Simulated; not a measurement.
# NaYbSe2 (R-3m): further runs, part 2 of 2

The steps go on from the part before.

**4. Single point, PBE, collinear spin, ferromagnetic start**

Contents of input.yaml:

```yaml
crystal:
  lattice:
    - [2.0284, 1.171097286, 6.924]
    - [-2.0284, 1.171097286, 6.924]
    - [0.0, -2.342194572, 6.924]
  atoms:
    - { symbol: Yb, position: [0.5, 0.5, 0.5], spin: 1.0 }
    - { symbol: Se, position: [0.75762, 0.75762, 0.75762] }
    - { symbol: Se, position: [0.24238, 0.24238, 0.24238] }
    - { symbol: Na, position: [0.0, 0.0, 0.0] }
hamiltonian:
  xc: pbe
  pseudopotentials: { kind: paw }
magnetization:
  spin_polarized: true
kpoints:
  mp_grid: { grid: [8, 8, 8] }
scf:
  occupations: { method: gaussian, width: 0.016 }
output:
  forces: true
  stress: true
  eigenvalues: true
  write_density: true
  write_potential: true
  elf: true
  volumetric_format: npy
```

Potentials or basis: built-in PAW.

Command:

```sh
> dft run input.yaml --threads 2 --pin off --max-ram 5632MiB --backend cpu --events-out ev --progress --plain --runs-dir out
```

Output:

```text
Warning: where an SCF of this run starts from atoms to list the orders of its open shells, Yb (site 0, from 0) starts with 0.44 μB on its 4f shell and 0.44 μB on its 5d shell, in the place of the 1.00 μB that the deck gives it: its open shells can hold no more by Hund's first rule. To start from spheres of the given moment, type scf.initial_density.shell_occupations: []
Warning: RAYON_NUM_THREADS=2 ignored (pool sized by the plan → 2); use --threads N
basis.fft_grid_basis auto: the FFT boxes are laid along the combinations [[1, -1, 0], [0, 1, 0], [0, -1, 1]] of the cell's own vectors, 4.057, 7.309 and 4.057 Å long. The dense box has 30×50×30 points. Along the cell's own vectors, as sized, it would have 50×50×50, 2.78 times as many. Of the 12 symmetry operations that the crystal satisfies within crystal.symmetry.tolerance (time reversal apart; of a slab, those that keep its plane) the dense box along the cell's own vectors carries 12, and the one as laid loses 8 of those. basis.fft_grid_basis: typed keeps the cell's own vectors: state it where this run's energies or levels are differenced outside the engine with another run's, or held beside a run that keeps those vectors. Those combinations have planes normal to reciprocal vector 3, as the cell's own vectors have. Each planar average written beside output.write_density, output.write_potential has a row for each plane of the box: 30. The volumetric files lie along those combinations, not along the cell's own vectors: a cube or XSF file states them, and fields.json those of NumPy files.
Engine: dft, x86_64-unknown-linux-gnu
Pseudopotentials: kind: paw
[... 87 lines left out ...]
--- Band table (eV; the first three rows and the last of 130) ---
  k-point 0 ↑: bands = ["-43.3853", "-43.1554", "-38.3540", "-38.3540", "-38.3539", "-38.3539", "-38.3484", "-38.3484", "-38.3482", "-38.3482", "-38.3458", "-38.3458", "-15.5864", "-15.4953", "-15.4953", "-15.0733", "-15.0733", "-15.0718", "-4.4154", "-3.5666", "4.1801", "6.4271", "6.4271", "6.6083", "6.7582", "6.7582", "7.1870", "7.1870", "7.1947", "7.2163", "7.9464", "8.1618", "8.1618", "11.0905", "11.9484", "11.9484", "12.0468", "12.8341", "14.1693", "14.1693"]
  k-point 1 ↑: bands = ["-43.3849", "-43.1553", "-38.3539", "-38.3539", "-38.3539", "-38.3538", "-38.3484", "-38.3484", "-38.3482", "-38.3481", "-38.3458", "-38.3458", "-15.5808", "-15.5167", "-15.4996", "-15.0754", "-15.0738", "-15.0715", "-4.3084", "-3.5720", "4.3580", "6.0839", "6.4295", "6.5589", "6.6854", "6.7486", "7.1855", "7.1875", "7.2071", "7.2220", "7.5602", "7.9263", "7.9720", "11.5830", "11.7988", "12.2905", "12.4631", "13.0004", "14.1331", "14.4906"]
  k-point 2 ↑: bands = ["-43.3838", "-43.1552", "-38.3539", "-38.3539", "-38.3538", "-38.3537", "-38.3484", "-38.3483", "-38.3482", "-38.3481", "-38.3458", "-38.3457", "-15.5718", "-15.5631", "-15.5102", "-15.0804", "-15.0749", "-15.0707", "-4.0431", "-3.5775", "4.7856", "5.6519", "5.7362", "6.4265", "6.6811", "6.7140", "7.1428", "7.1751", "7.1760", "7.2134", "7.2352", "7.6247", "7.6606", "11.2559", "12.2706", "12.9986", "13.3476", "13.9179", "14.2669", "14.3661"]
  k-point 64 ↓: bands = ["-43.2005", "-43.1544", "-38.3441", "-38.3441", "-38.3440", "-38.3440", "-38.3383", "-38.3383", "-38.3381", "-38.3381", "-38.3354", "-38.3353", "-15.4662", "-15.3692", "-15.3692", "-15.0726", "-15.0723", "-15.0723", "-4.2200", "-3.6585", "5.0819", "5.9317", "6.5480", "6.5480", "7.0466", "7.0466", "7.4418", "7.4418", "7.4505", "7.5218", "7.7148", "8.2606", "8.2606", "11.5869", "12.0304", "12.0304", "13.0412", "13.9086", "14.3211", "14.3211"]
```

rho_z.tsv:

```text
# z_ang	rho[e/angstrom^3]	rho_spin[e/angstrom^3]
# format = dft-planar-average/11
# lattice	2.028400000	1.171097286	6.924000000
# lattice	-2.028400000	1.171097286	6.924000000
# lattice	0.000000000	-2.342194572	6.924000000
# sites	4
# site	70	0.000000000	0.000000000	10.386000000
# site	34	0.000000000	0.000000000	15.737282640
# site	34	0.000000000	0.000000000	5.034717360
# site	11	0.000000000	0.000000000	0.000000000
0.000000	5.593504e-1	2.083629e-3
0.243647	5.355555e-1	2.095783e-3
0.487295	4.792361e-1	2.119442e-3
0.730942	4.306317e-1	2.123719e-3
0.974590	4.387657e-1	2.078700e-3
1.218237	5.289403e-1	1.979026e-3
[... 22 lines left out ...]
6.822127	4.792361e-1	2.119442e-3
7.065775	5.355555e-1	2.095783e-3
```

v_z.tsv:

```text
# z_ang	v_es[eV]	v_tot_up[eV]	v_tot_dn[eV]
# format = dft-planar-average/11
# xc	pbe
# density_cutoff_ev	1680
# datasets	Yb=:simpson_from_first_knot:soft	Se=:simpson_from_first_knot:soft	Na=:simpson_from_first_knot:soft
# lattice	2.028400000	1.171097286	6.924000000
# lattice	-2.028400000	1.171097286	6.924000000
# lattice	0.000000000	-2.342194572	6.924000000
# sites	4
# site	70	0.000000000	0.000000000	10.386000000
# site	34	0.000000000	0.000000000	15.737282640
# site	34	0.000000000	0.000000000	5.034717360
# site	11	0.000000000	0.000000000	0.000000000
0.000000	5.953052e0	-3.071734e0	-3.035699e0
0.243647	6.026238e0	-2.975046e0	-2.939524e0
0.487295	6.240133e0	-2.707296e0	-2.673241e0
0.730942	6.572904e0	-2.297398e0	-2.266464e0
0.974590	6.926678e0	-1.849922e0	-1.822476e0
1.218237	7.153741e0	-1.547486e0	-1.521365e0
[... 22 lines left out ...]
6.822127	6.240133e0	-2.707296e0	-2.673241e0
7.065775	6.026238e0	-2.975046e0	-2.939524e0
```

Run time: 13 s. Hardware: 2 threads of AMD EPYC 9R45 (Zen 5), shared host; peak memory 0.75 GiB.

Results:

```yaml
Free_energy: -26225.3801 eV
Pressure: 2.1 GPa
Largest_force: 0.242 eV/Å
Band_gap_on_the_k_mesh: none (metal or under the smearing width)
Net_moment: 0.64 μB per cell
Absolute_moment: 0.65 μB per cell
Site_moments: Yb +0.44; Se +0.07; Na +0.00 μB
```

Forces in eV/Å, atoms in the order of the input:
```
Yb   0.000  0.000  0.000
Se   0.000  0.000 -0.242
Se   0.000  0.000  0.242
Na   0.000  0.000  0.000
```

Caveat: spin-orbit coupling is left out, which moves the levels of the heavy elements; without U or exact exchange the f levels are misplaced, which can close gaps and shift moments and volumes. The state reached can hang on the start; a lower one may exist.

**5. Single point, PBE, collinear spin, ferromagnetic start**

Changes to input.yaml since step 4:

```diff
@@ -18,3 +18,3 @@
 scf:
-  occupations: { method: gaussian, width: 0.016 }
+  occupations: { method: gaussian, width: 0.017 }
 output:
@@ -23,5 +23 @@
   eigenvalues: true
-  write_density: true
-  write_potential: true
-  elf: true
-  volumetric_format: npy
```

Command:

```sh
> dft run input.yaml --threads 2 --pin off --max-ram 5632MiB --backend cpu --events-out ev --progress --plain --runs-dir out
```

It took 12 s on 2 threads of AMD EPYC 9R45 (Zen 5), shared host; peak memory 0.75 GiB.

Results (log left out):

```
Free energy            : -26225.3802 eV
Pressure               : 2.1 GPa
Largest force          : 0.242 eV/Å
Band gap on the k mesh : none (metal or under the smearing width)
Net moment             : 0.64 μB per cell
Absolute moment        : 0.64 μB per cell
Site moments           : Yb +0.44; Se +0.07; Na +0.00 μB
```

Forces on the atoms (eV/Å):
```
Yb   0.000  0.000  0.000
Se   0.000  0.000 -0.242
Se   0.000  0.000  0.242
Na   0.000  0.000  0.000
```

Stress tensor (GPa, compression positive):
```
2.28 0.00 0.00
0.00 2.28 0.00
0.00 0.00 1.87
```

Levels at points of the mesh, in eV from the Fermi level:
Spin up:
| k point | band 31 | band 32 | band 33 | band 34 | band 35 | band 36 |
| --- | --- | --- | --- | --- | --- | --- |
| (0.00, 0.00, 0.00) | 0.18 | 0.40 | 0.40 | 3.33 | 4.19 | 4.19 |
| (0.00, 0.00, -0.50) | -0.52 | -0.46 | -0.24 | 3.06 | 5.70 | 5.79 |
| (0.00, -0.50, -0.50) | -0.51 | -0.36 | -0.30 | 2.57 | 4.56 | 4.78 |
| (-0.50, -0.50, -0.50) | -0.54 | 0.30 | 0.30 | 3.79 | 4.24 | 4.24 |
Spin down:
| k point | band 28 | band 29 | band 30 | band 31 | band 32 | band 33 | band 34 | band 35 | band 36 | band 37 |
| --- | --- | --- | --- | --- | --- | --- | --- | --- | --- | --- |
| (0.00, 0.00, 0.00) | -0.32 | -0.31 | -0.23 | 0.45 | 0.58 | 0.58 | 3.36 | 4.21 | 4.21 | 4.32 |
| (0.00, 0.00, -0.50) | -0.33 | -0.29 | -0.27 | -0.20 | -0.15 | 0.00 | 3.09 | 5.73 | 5.83 | 6.27 |
| (0.00, -0.50, -0.50) | -0.33 | -0.29 | -0.28 | -0.20 | -0.06 | -0.04 | 2.60 | 4.59 | 4.82 | 6.33 |
| (-0.50, -0.50, -0.50) | -0.32 | -0.31 | -0.24 | -0.05 | 0.50 | 0.50 | 3.82 | 4.27 | 4.27 | 5.28 |

Caveat: spin-orbit coupling is left out, which moves the levels of the heavy elements; without U or exact exchange the f levels are misplaced, which can close gaps and shift moments and volumes. The state reached can hang on the start; a lower one may exist.

**6. Single point, PBE, collinear spin, ferromagnetic start**

Changes to input.yaml since step 5:

```diff
@@ -18,3 +18,3 @@
 scf:
-  occupations: { method: gaussian, width: 0.017 }
+  occupations: { method: gaussian, width: 0.018 }
 output:
```

Potentials or basis: built-in PAW.

Command:

```sh
> dft run input.yaml --threads 2 --pin off --max-ram 5632MiB --backend cpu --events-out ev --progress --plain --runs-dir out
```

Output:

```text
Warning: where an SCF of this run starts from atoms to list the orders of its open shells, Yb (site 0, from 0) starts with 0.44 μB on its 4f shell and 0.44 μB on its 5d shell, in the place of the 1.00 μB that the deck gives it: its open shells can hold no more by Hund's first rule. To start from spheres of the given moment, type scf.initial_density.shell_occupations: []
Warning: RAYON_NUM_THREADS=2 ignored (pool sized by the plan → 2); use --threads N
basis.fft_grid_basis auto: the FFT boxes are laid along the combinations [[1, 0, -1], [0, 1, -1], [0, 0, 1]] of the cell's own vectors, 4.057, 4.057 and 7.309 Å long. The dense box has 30×30×50 points. Along the cell's own vectors, as sized, it would have 50×50×50, 2.78 times as many. Of the 12 symmetry operations that the crystal satisfies within crystal.symmetry.tolerance (time reversal apart; of a slab, those that keep its plane) the dense box along the cell's own vectors carries 12, and the one as laid loses 8 of those. basis.fft_grid_basis: typed keeps the cell's own vectors: state it where this run's energies or levels are differenced outside the engine with another run's, or held beside a run that keeps those vectors.
[... 10 set-up lines as earlier in the session ...]
Crystal: 4 atoms, lattice volume = 98.686 Å³
Basis set: ecut = 420 eV, 1943 PW (Γ), FFT grids on a1−a3, a2−a3, a3, exchange–correlation on 60×60×100 points (8 copies of the dense FFT grid, shifted against one another)
Bands: 40, of which v1, the nominal top of the filled ones, is band 33 counted from 1 (32 counted from 0)
[... 2 set-up lines as earlier in the session ...]
Magnetic group: BNS 166.97 (UNI 1327), of the structure as read, at distance tolerance 4.6e-5 Å
k-points: 65 of 512
[... 4 set-up lines as earlier in the session ...]
[... 38 lines left out ...]
Harris-Foulkes:  -26225.380205 eV  (|F-HF|=1.82e-11)
Internal energy: -26225.379198 eV  (E = F + TS)
E sigma→0 (E₀):  -26225.379701 eV
Entropy (-TS):   -0.001007 eV (-0.252 meV/atom)
Fermi energy:    7.762730 eV
--- Per-component energies (eV) ---
  E_band       = -970.532774
  E_kinetic    = 724.494936
  E_local      = -13050.066028  (includes V_loc(G=0)·N_el)
  E_nonlocal   = -550.842804
  E_hartree    = 5913.022410
  E_xc         = -417.672819
  E_vxc        = -458.962064  (∫ρ·V_xc dr)
  E_paw        = -11425.208545  (= ΣΔE_a)
  E_vpaw       = 538.799916  (= ΣTr[D̂ρ^β])
  E_aug_tail   = -0.001164  (compensation charges beyond the density's cutoff)
  E_ewald      = -7419.105184
  E_smearing   = -0.001007  (= −TS)
  E_closure    = 0.000000  (closes the sum)
  Σ components = -26225.380205   (vs F -26225.380205, Δ=0.00e0)
--- Forces (eV/Å), atoms counted from 1 ---
  atom   1  Yb    -0.00000000     0.00000000    -0.00000000
  atom   2  Se     0.00000000    -0.00000000    -0.24236742
  atom   3  Se     0.00000000     0.00000000     0.24236742
  atom   4  Na    -0.00000000     0.00000000    -0.00000000
  max |Σ_I F_I| component: 1.11e-16 eV/Å
--- Stress (GPa, compression-positive) ---
        2.277302       0.000000       0.000000
        0.000000       2.277302      -0.000000
        0.000000       0.000000       1.871493
  P = ⅓ Tr σ = 2.1420 GPa (21.420 kbar)
--- Band table (eV; the first three rows and the last of 130) ---
  k-point 0 ↑: bands = ["-43.3846", "-43.1553", "-38.3541", "-38.3541", "-38.3540", "-38.3540", "-38.3485", "-38.3485", "-38.3483", "-38.3483", "-38.3460", "-38.3459", "-15.5861", "-15.4947", "-15.4947", "-15.0733", "-15.0733", "-15.0718", "-4.4154", "-3.5665", "4.1802", "6.4271", "6.4271", "6.6106", "6.7584", "6.7584", "7.1877", "7.1877", "7.1951", "7.2172", "7.9475", "8.1618", "8.1618", "11.0905", "11.9485", "11.9485", "12.0470", "12.8342", "14.1695", "14.1695"]
  k-point 1 ↑: bands = ["-43.3842", "-43.1553", "-38.3541", "-38.3540", "-38.3540", "-38.3540", "-38.3485", "-38.3485", "-38.3483", "-38.3483", "-38.3460", "-38.3459", "-15.5805", "-15.5161", "-15.4990", "-15.0754", "-15.0737", "-15.0715", "-4.3084", "-3.5720", "4.3581", "6.0840", "6.4295", "6.5591", "6.6877", "6.7488", "7.1862", "7.1882", "7.2076", "7.2228", "7.5603", "7.9272", "7.9720", "11.5830", "11.7989", "12.2906", "12.4633", "13.0005", "14.1333", "14.4907"]
  k-point 2 ↑: bands = ["-43.3832", "-43.1551", "-38.3540", "-38.3540", "-38.3539", "-38.3539", "-38.3485", "-38.3485", "-38.3483", "-38.3483", "-38.3459", "-38.3459", "-15.5714", "-15.5626", "-15.5096", "-15.0804", "-15.0749", "-15.0707", "-4.0431", "-3.5774", "4.7857", "5.6520", "5.7362", "6.4266", "6.6833", "6.7142", "7.1429", "7.1757", "7.1771", "7.2141", "7.2360", "7.6258", "7.6606", "11.2560", "12.2707", "12.9987", "13.3478", "13.9179", "14.2671", "14.3662"]
  k-point 64 ↓: bands = ["-43.2001", "-43.1544", "-38.3443", "-38.3443", "-38.3442", "-38.3442", "-38.3385", "-38.3385", "-38.3383", "-38.3383", "-38.3356", "-38.3356", "-15.4659", "-15.3688", "-15.3688", "-15.0726", "-15.0723", "-15.0723", "-4.2202", "-3.6587", "5.0817", "5.9313", "6.5479", "6.5479", "7.0471", "7.0471", "7.4422", "7.4422", "7.4519", "7.5220", "7.7139", "8.2609", "8.2609", "11.5868", "12.0305", "12.0305", "13.0410", "13.9085", "14.3212", "14.3212"]
```

Wall time 11 s (2 threads of AMD EPYC 9R45 (Zen 5), shared host); peak memory 0.74 GiB.

Results:

```
Free energy            : -26225.3802 eV
Pressure               : 2.1 GPa
Largest force          : 0.242 eV/Å
Band gap on the k mesh : none (metal or under the smearing width)
Net moment             : 0.64 μB per cell
Absolute moment        : 0.64 μB per cell
Site moments           : Yb +0.44; Se +0.07; Na +0.00 μB
```

Forces in eV/Å, atoms in the order of the input:
```
Yb   0.000  0.000  0.000
Se   0.000  0.000 -0.242
Se   0.000  0.000  0.242
Na   0.000  0.000  0.000
```

Levels at points of the mesh, in eV from the Fermi level:
Spin up:
```csv
k point,band 30,band 31,band 32,band 33,band 34,band 35,band 36,band 37
"(0.00, 0.00, 0.00)",-0.55,0.18,0.40,0.40,3.33,4.19,4.19,4.28
"(0.00, 0.00, -0.50)",-0.59,-0.52,-0.46,-0.24,3.06,5.70,5.79,6.24
"(0.00, -0.50, -0.50)",-0.59,-0.51,-0.36,-0.30,2.57,4.56,4.78,6.29
"(-0.50, -0.50, -0.50)",-0.57,-0.54,0.30,0.30,3.79,4.24,4.24,5.24
```
Spin down:
| k point | band 30 | band 31 | band 32 | band 33 | band 34 | band 35 |
| --- | --- | --- | --- | --- | --- | --- |
| (0.00, 0.00, 0.00) | -0.23 | 0.45 | 0.58 | 0.58 | 3.36 | 4.21 |
| (0.00, 0.00, -0.50) | -0.27 | -0.20 | -0.15 | 0.00 | 3.09 | 5.73 |
| (0.00, -0.50, -0.50) | -0.28 | -0.20 | -0.06 | -0.04 | 2.60 | 4.59 |
| (-0.50, -0.50, -0.50) | -0.24 | -0.05 | 0.50 | 0.50 | 3.82 | 4.27 |

Caveat: spin-orbit coupling is left out, which moves the levels of the heavy elements; without U or exact exchange the f levels are misplaced, which can close gaps and shift moments and volumes. With open d or f shells a metallic result of PBE can be an artefact of self-interaction; +U or a hybrid may open a gap.

**7. Summary**

```tsv
smearing	gap on the mesh (eV)	pressure (GPa)	moment (μB)	largest force (eV/Å)
gaussian 0.014 eV	none	2.1	0.64	0.24
gaussian 0.015 eV	none	2.1	0.64	0.24
gaussian 0.016 eV	none	2.1	0.64	0.24
gaussian 0.017 eV	none	2.1	0.64	0.24
gaussian 0.018 eV	none	2.1	0.64	0.24
```

Alike in all rows: task single point; level PBE; potentials or basis built-in PAW; spin collinear, ferromagnetic start; cell as given; k mesh 8 × 8 × 8; cutoff (eV) 420.

Every run on the cell as given and a fine mesh finds a metal.

Caveats: spin-orbit coupling is left out, which moves the levels of the heavy elements; without U or exact exchange the f levels are misplaced, which can close gaps and shift moments and volumes.

Absolute energies hang on the potentials; compare differences alone.
